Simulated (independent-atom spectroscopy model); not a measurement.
## Na₂RuO₃: ion backscattering

Material: Na₂RuO₃, density 4.636 g/cm³ (from a DFT-relaxed cell). Calculated for a thin film: kinematic factor at the mean atomic weight, Rutherford cross section in the laboratory frame with L'Ecuyer screening, area = atoms × cross section. Energy loss, isotope splitting and nuclear resonances are left out, resolution is ideal, and atoms about as light as the ion give no peak.

Conditions: 1.5 MeV ⁴He ions, scattering angle 165°.

```tsv
energy (keV)	assignment	relative intensity	kinematic factor	cross section (b/sr)
549	O	8.9	0.3659	0.134
751	Na	11.9	0.5007	0.271
1284	Ru	100.0	0.8557	4.55
```

**Question.** How do the shares of the listed intensity compare with the atomic fractions?

**Answer.** Ru: 82.8 % of the intensity, 16.7 % of the atoms; Na: 9.9 % of the intensity, 33.3 % of the atoms; O: 7.3 % of the intensity, 50.0 % of the atoms. The Rutherford cross section grows roughly as Z².
